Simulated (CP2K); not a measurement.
ReSe2:

```
Re Se
1.0
     6.60650    0.00000    0.00000
    -3.25054    5.88107    0.00000
    -1.73319   -1.20207    6.38798
Re Se
4 8
Direct
  0.25260 0.69730 0.50570
  0.74740 0.30270 0.49430
  0.69620 0.69800 0.50630
  0.30380 0.30200 0.49370
  0.01070 0.87790 0.29110
  0.98930 0.12210 0.70890
  0.01700 0.63800 0.77800
  0.98300 0.36200 0.22200
  0.51250 0.64000 0.77720
  0.48750 0.36000 0.22280
  0.51070 0.87790 0.29110
  0.48930 0.12210 0.70890
```

Base run:

| Property | Result |
| --- | --- |
| Program | CP2K 2026.2 |
| Functional | PBEsol |
| Potentials or basis | POTENTIAL_UZH Re GTH-PBE-q15, Se GTH-PBE-q6; DZVP-MOLOPT-PBE-GTH basis |
| Density cutoff | 9184 eV |
| k mesh | 4 × 4 × 3 |
| Occupations | fermi-dirac, width 0.05 eV |
| Spin | no spin polarisation |

Its results: band gap on the k mesh 0.70 eV, indirect (least direct gap 0.90 eV); pressure 4.6 GPa; largest force 3.045 eV/Å.

Q: After a change of settings the same cell gave: band gap on the k mesh 0.73 eV, indirect (least direct gap 0.92 eV); pressure 9.3 GPa; largest force 3.161 eV/Å. Which change was it?
A. functional from PBEsol to rev-vdW-DF2
B. functional from PBEsol to revPBE
C. functional from PBEsol to WC
D. functional from PBEsol to TPSS

A: B.

revPBE binds less tightly than PBEsol, so the same cell stands under more pressure.

Caveats: the potentials were made for another functional, which shifts forces and pressure; spin-orbit coupling is left out, which moves the levels of the heavy elements; the basis of atomic orbitals isn't converged, which shifts pressures, moduli and gaps; an odd mesh through Γ misses points on the zone boundary, where band edges often lie (some runs).

Runs at the PBE level aren't shown here.

Time and hardware: 6 timed runs behind this (inputs of 12 atoms) took 96 s to 4.7 min of wall time each (median 1.8 min), on one thread of Arm Neoverse V2. Of these: PBEsol band structure, 1.7 min; WC single point, 1.7 min; revPBE single point, 1.8 min; rev-vdW-DF2 single point, 2 min; TPSS band structure, 4.7 min. Launch command of the longest: `OMP_NUM_THREADS=1 cp2k.psmp -i rese2_bands.inp -o rese2_bands.out`. The times give a sense of scale, and aren't a controlled comparison. The hosts were shared with other jobs.
